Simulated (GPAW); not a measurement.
MgSi, 4 atoms in the cell. Symmetry: C2/m, No. 12, monoclinic system. Conventional cell: a = 10.661 Å, b = 2.966 Å, c = 4.776 Å, α = 90.00°, β = 110.25°, γ = 90.00°. Si (site symmetry m) is surrounded by 2 Si at 2.58 Å and 5 Mg at 2.82 to 2.92 Å. Around Mg (site symmetry m) lie 7 Si at 2.82 to 2.99 Å and 3 Mg at 2.97 to 3.07 Å. The cell comes from a database or a generator and needn't be the stable form of this composition.

| Property | Result |
| --- | --- |
| Program | GPAW 26.7.0 |
| Task | band structure |
| Functional | LDA |
| Potentials or basis | the program's PAW data sets (release 1.2.1) made for this functional |
| Cutoff | 800 eV |
| Basis | pw |
| k mesh | 6 × 6 × 4 |
| Occupations | fermi-dirac, width 0.05 eV |
| Spin | no spin polarisation |
| Maxiter | 150 |
| Band path | XGY,LGZ,NGM,RG |
| Band points | 80 |

Potentials or basis: the program's PAW data sets (release 1.2.1) made for this functional, pw.

Command:

```bash
$ OMP_NUM_THREADS=1 python run.py
```

Hardware: 1 thread of Arm Neoverse V2 (shared host).

**Question.** Estimate the wall time of this run.

**Answer.** Wall time 4.2 min on 1 thread of Arm Neoverse V2, on a shared host, peak memory 0.62 GiB. Counts: scf iterations 15, plane waves 3654, bands 26, k points 47.
